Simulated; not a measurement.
Wanted: the native input for a run.

```
Task                : projected density of states
Functional          : r2SCAN
Potentials or basis : built-in PAW
Cutoff              : 500 eV (not typed: the program's choice for these potentials)
k mesh              : 6 × 6 × 6
Occupations         : fermi-dirac, width 0.05 eV
Spin                : no spin polarisation
```

The system is ZrPbO3.

```xyz
5
Lattice="4.2089 0.0000 0.0000 0.0000 4.2089 0.0000 0.0000 0.0000 4.2089" Properties=species:S:1:pos:R:3 pbc="T T T"
Pb    2.1045    2.1045    2.1045
Zr    0.0000    0.0000    0.0000
O     0.0000    2.1045    0.0000
O     0.0000    0.0000    2.1045
O     2.1045    0.0000    0.0000
```

The cell is a database's computed one.

One way to write it, as run:

input.yaml

```yaml
crystal:
  lattice:
    - [4.208933, 0.0, 0.0]
    - [0.0, 4.208933, 0.0]
    - [0.0, 0.0, 4.208933]
  atoms:
    - { symbol: Pb, position: [0.5, 0.5, 0.5] }
    - { symbol: Zr, position: [0.0, 0.0, 0.0] }
    - { symbol: O, position: [0.0, 0.5, 0.0] }
    - { symbol: O, position: [0.0, 0.0, 0.5] }
    - { symbol: O, position: [0.5, 0.0, 0.0] }
hamiltonian:
  xc: r2scan
  pseudopotentials: { kind: paw }
kpoints:
  mp_grid: { grid: [6, 6, 6] }
scf:
  occupations: { method: fermi_dirac, width: 0.05 }
  n_extra_bands: 12
output:
  forces: true
  stress: true
  eigenvalues: true
  dos: { projected: true, de: 0.05, nscf_kmesh: { grid: [9, 9, 9] } }
```

Potentials or basis: built-in PAW.

Command:

```bash
$ dft run input.yaml --threads 2 --pin off --max-ram 5632MiB --backend cpu --events-out ev --progress --plain --runs-dir out
```

Results of the run:

The pressure is -5.6 GPa and the band gap on the k mesh is 2.73 eV, indirect (least direct gap 2.86 eV).

Caveat: spin-orbit coupling is left out, which as a rule narrows the gap of such compounds by several tenths of an eV; the PAW data sets come from PBE, with cores solved anew for the run's functional, which leaves a small shift of forces and pressure; the density of states is complete only up to the lowest level of the last band computed.

It took 7.2 s on 2 threads of Arm Neoverse V1 (shared host), peak memory 0.51 GiB.
